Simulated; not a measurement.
**NiS: searching below the plain SCF**

Plain starts of NiS have been run. Do the further runs listed below go lower? The cell (8 atoms) is NiS in its deposited structure (space group P6_3/mmc, primitive cell doubled). Source: COD entry 1538624; the sample's temperature and pressure aren't taken into account.

Computed with an electronic-structure code (DFT r2SCAN, PAW, plane waves, scalar-relativistic, unless a step's input says otherwise).

**Experimental background.**

NiS, hexagonal NiAs-type phase

Q: Which phase is meant, and what is its c axis?
A: The NiAs-type form (P6₃/mmc), which is metastable at room temperature, where millerite is the stable form. A value quoted from earlier work gives c = 5.351 Å at room temperature, in the metallic state [1]. Cooling into the antiferromagnetic state lengthens c by about 1% [2], so a calculation for that state should not be judged against the room-temperature cell.

Q: When does the metal become a nonmetal?
A: At 246 K in polycrystalline Ni₀.₉₉₅S and 161 K in Ni₀.₉₈S [2]. Nickel vacancies lower the transition sharply; the two compositions were themselves estimated from these temperatures, using an earlier diagram [2]. Antiferromagnetic order sets in at the transition, according to earlier work cited there [2].

Q: How large is the gap?
A: Below the transition, the optical conductivity of both vacancy-containing samples has its onset near 0.15 eV, with a small Drude-like rise remaining at lower energy [2]. This is an onset read from the spectrum, not the gap of a stoichiometric crystal. The source treats it as a charge-transfer gap [2].

Q: Where do the valence and conduction states lie?
A: In the metallic phase, X-ray photoemission from polycrystalline NiS shows mainly Ni 3d states about 1.3 eV below the Fermi level, S 3p states near 4 eV and a further structure near 7 eV that the source's band calculation lacks [1]. Inverse photoemission places an empty e_g peak about 0.7 eV above the Fermi level [1]. Resolution is about 0.8 eV [1].

Q: And the core levels?
A: The Ni 2p₃/₂ and 2p₁/₂ binding energies are 853.4 and 870.7 eV, both with pronounced satellites [1]. These energies include relaxation around the core hole, which ground-state eigenvalues omit.

Sources

[1] "Electronic structure of NiS_{1-x}Se_x" (2000, arXiv:cond-mat/0004254)
[2] "Optical study of the metal-nonmetal transition in NiS" (1998, arXiv:cond-mat/9811329)

This is context; the session makes no direct comparison.

## 1. The starting structure

It takes space group P6_3/mmc (No. 194, hexagonal). Conventional cell: a = 3.430 Å, b = 3.430 Å, c = 5.340 Å, α = 90.00°, β = 90.00°, γ = 120.00°. S (site symmetry -6m2) is surrounded by 6 Ni at 2.39 Å. Ni (site symmetry -3m) has 6 S at 2.39 Å and 2 Ni at 2.67 Å as nearest neighbours.

Structure file:

```
S Ni
1.0
    -3.43000    0.00000   -5.34000
     1.71500   -2.97047    0.00000
    -3.43000    0.00000    5.34000
S Ni
4 4
Direct
  0.70833 0.33333 0.95833
  0.20833 0.33333 0.45833
  0.79167 0.66667 0.54167
  0.29167 0.66667 0.04167
  0.00000 0.00000 0.00000
  0.50000 0.00000 0.50000
  0.75000 0.00000 0.25000
  0.25000 0.00000 0.75000
```

In tables a label like Ni8 counts atoms in the order of input.yaml; a structure file may count by element.

Known so far: 9 plain starts ended in 6 states. The lowest came from “opposed moments ++--, plain SCF [Ni5 2.00, Ni6 2.00, Ni7 -2.00, Ni8 -2.00 μB]”: antiferromagnetic, site moments Ni5 1.17, Ni6 1.17, Ni7 -1.17, Ni8 -1.17 μB, total 0.00 μB per cell, a gap of 0.90 eV on the k-mesh, free energy -27008.2712 eV.

Runs to come: parallel moments, default search for lower states; opposed moments ++--, default search for lower states; the moments typed in its input, symmetry off, plain SCF; the moments typed in its input, standard search for lower states; the moments typed in its input, symmetry off, default search.

A plain SCF has the search for lower states switched off and ends at the first converged state. The default search runs further SCF cycles only where the state itself hints at a lower one. The standard and full searches may also try other magnetic orders and fillings, and need not reach the lowest state. With a search on, the program may also reshape the start on open shells. Ends within 0.2 meV/atom and 0.1 μB count as one state.

Moments by site are taken inside atomic spheres; the rest lies between them.

## 2. Parallel moments, default search for lower states

Contents of input.yaml:

```yaml
crystal:
  lattice:
    - [-3.43000124, 0.0, -5.34]
    - [1.71500062, -2.97046821, 0.0]
    - [-3.43000124, 0.0, 5.34]
  atoms:
    - { symbol: S, position: [0.70833333, 0.33333333, 0.95833333] }
    - { symbol: S, position: [0.20833333, 0.33333333, 0.45833333] }
    - { symbol: S, position: [0.79166667, 0.66666667, 0.54166667] }
    - { symbol: S, position: [0.29166667, 0.66666667, 0.04166667] }
    - { symbol: Ni, position: [0.0, 0.0, 0.0], spin: 2.0 }
    - { symbol: Ni, position: [0.5, 0.0, 0.5], spin: 2.0 }
    - { symbol: Ni, position: [0.75, 0.0, 0.25], spin: 2.0 }
    - { symbol: Ni, position: [0.25, 0.0, 0.75], spin: 2.0 }
magnetization:
  spin_polarized: true
hamiltonian:
  xc: r2scan
  pseudopotentials: { kind: paw }
basis:
  ecutwfc: 500
kpoints:
  mp_grid: { grid: [3, 6, 3] }
scf:
  occupations: { method: fermi_dirac, width: 0.1 }
output:
  forces: true
  stress: true
```

Started as:

```sh
dft run input.yaml --threads 2 --pin off --max-ram 5120MiB --backend cpu --events-out ev --progress --plain --runs-dir out
```

The log of the run, cut to the lines that bear on the results:

```text
Warning: crystal.symmetry: narrowed to the stabiliser of the k-point mesh — unitary ops 16 → 8; excluded 8 operations that carry a point of the 3×6×3 mesh (shift [0, 0, 0]) off the mesh (the run samples exactly the mesh kpoints.mp_grid names, as under crystal.symmetry.detect: false, and [...]
Pseudopotentials: kind: paw
Pseudopotential: S, paw, valence charge 6, recommended cutoff 500 eV (meta_gga), S.paw
Pseudopotential: Ni, paw, valence charge 18, recommended cutoff 500 eV (meta_gga), Ni.paw
Functional definition: r2SCAN
[...]
Crystal: 8 atoms, lattice volume = 108.815 Å³
Basis set: ecut = 500 eV, 2799 PW (Γ), exchange–correlation on 192×108×192 points (64 copies of the dense FFT grid, shifted against one another)
Bands: 63, of which v1, the nominal top of the filled ones, is band 48 counted from 1 (47 counted from 0)
Symmetry: 8 space group operations
k-points: 20 of 54
[...]
Starting moments: Σ|m| = 8 μB on 4 of 8 sites
[...]
WARN: the starting moments were not kept: 2 of 4 ended reversed and 2 kept their direction, counting a site from 0.1 of the cell's largest site moment. The largest reversed, site 4 (counted from 0, in the order of the report's site_moments_mub), started with +2.0 μB and closes at -1.2e0 [...]
no probe read this state for a lower one beside it (scf.lower_state_search): an SCF that set out along what the orbitals read of the open shells (or to have them read: on a GPU, or by another smearing), or from atoms, led to it (look_outside_group), and dielectric_reading bears what that [...]
SCF converged after 2 iterations
Magnetization: -0.0000 μB (48.0000 up, 48.0000 down)
Absolute magnetization: 5.5379 μB (∫|ρ↑−ρ↓|, with the PAW one-centre terms)
Spin contamination: 2.8314 ħ² per cell (⟨S²⟩ above its minimum at these occupations)
[...]
Free energy (F): -27008.271240 eV
[...]
E sigma→0 (E₀):  -27008.267507 eV
Entropy (-TS):   -0.007465 eV (-0.933 meV/atom)
Fermi energy:    12.941817 eV
[... 37 lines left out: energy terms, forces, stress, bands ...]
```

Wall time 3.3 min (2 threads of Arm Neoverse V2, shared host); peak memory 1.6 GiB.

Nothing new: the 31 iterations lead to the state found in step 1 (antiferromagnetic).

## 3. Opposed moments ++--, default search for lower states

input.yaml, as its differences from that of step 2:

```diff
@@ -12,4 +12,4 @@
     - { symbol: Ni, position: [0.5, 0.0, 0.5], spin: 2.0 }
-    - { symbol: Ni, position: [0.75, 0.0, 0.25], spin: 2.0 }
-    - { symbol: Ni, position: [0.25, 0.0, 0.75], spin: 2.0 }
+    - { symbol: Ni, position: [0.75, 0.0, 0.25], spin: -2.0 }
+    - { symbol: Ni, position: [0.25, 0.0, 0.75], spin: -2.0 }
 magnetization:
```

Started as:

```sh
dft run input.yaml --threads 2 --pin off --max-ram 5120MiB --backend cpu --events-out ev --progress --plain --runs-dir out
```

The log of the run, cut to the lines that bear on the results:

```text
Warning: crystal.symmetry: narrowed to the stabiliser of the k-point mesh — unitary ops 8 → 4; excluded 4 operations that carry a point of the 3×6×3 mesh (shift [0, 0, 0]) off the mesh (the run samples exactly the mesh kpoints.mp_grid names, as under crystal.symmetry.detect: false, and [...]
[... 23 lines as in an earlier run ...]
Starting moments: Σ|m| = 8 μB on 4 of 8 sites
[... 2 lines as in an earlier run ...]
[...]
this state was not tested for a lower state beside it, because the mixer in use, unlike msr1, does not test its closes by its own steps (another_mixer; see scf.mixing.algorithm and scf.lower_state_search)
SCF converged after 16 iterations
Magnetization: 0.0000 μB (48.0000 up, 48.0000 down)
Absolute magnetization: 5.5379 μB (∫|ρ↑−ρ↓|, with the PAW one-centre terms)
Spin contamination: 2.8314 ħ² per cell (⟨S²⟩ above its minimum at these occupations)
[...]
Free energy (F): -27008.271240 eV
[...]
E sigma→0 (E₀):  -27008.267507 eV
Entropy (-TS):   -0.007466 eV (-0.933 meV/atom)
Fermi energy:    12.941797 eV
[... 32 lines left out: energy terms, forces, stress ...]
```

It took 42 s on 2 threads of Arm Neoverse V2, shared host; peak memory 0.91 GiB.

The run ends in the same state as step 1 (antiferromagnetic); it took 16 iterations.

(Part 1 of 3 ends here.)
